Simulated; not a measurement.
²⁷Al nuclear quadrupole resonance in Al₁₂W

Cell: a computed structure from the Materials Project (it need not be an observed phase).

Space group Im-3 (No. 204); a = 7.5309 Å.

| site | Wyckoff | site symmetry | x | y | z |
| --- | --- | --- | --- | --- | --- |
| Al | 24g | m.. | 0.1869 | 0.3076 | 0.0000 |
| W | 2a | m-3. | 0.0000 | 0.0000 | 0.0000 |

One atom of each set is listed; the run and its k-mesh use a cell of 13 atoms with edges of 6.52, 6.52, 6.52 Å.

All values are calculated (DFT, PBE, plane waves and PAW, with spin–orbit coupling, 420 eV cutoff, Γ-centred 6×6×6 k-points, Fermi–Dirac smearing 0.05 eV), not measured.

²⁷Al: I = 5/2, Q = 146.6 mb (year-2017 value). Static lattice, zero field.

Q: Predict the zero-field ²⁷Al lines of each site.

A: For I = 5/2 and η = 0 the lines are 3|C_Q|/20 and twice that; η pulls their ratio below 2.

| site | atoms | V_zz (10²¹ V/m²) | C_Q (MHz) | η | line frequencies (MHz) |
| --- | --- | --- | --- | --- | --- |
| Al | 12 | -2.15 | -7.64 | 0.50 | 1.42, 2.19 |

At Al V_zz points along its one bond to W (within 12°).

With no gap above 0.1 eV, as in a metal, the gradients converge slowly in k; expect changes of a tenth or more on a denser mesh.

Timing: the run behind this (13 atoms in its input) needed 98 s of wall time on one thread of Arm Neoverse V1. Command: `dft run input.yaml --threads 1 --pin off --max-ram 2560MiB --backend cpu --events-out ev --progress --plain --runs-dir out`. The host was shared with other jobs. The program was a development build.
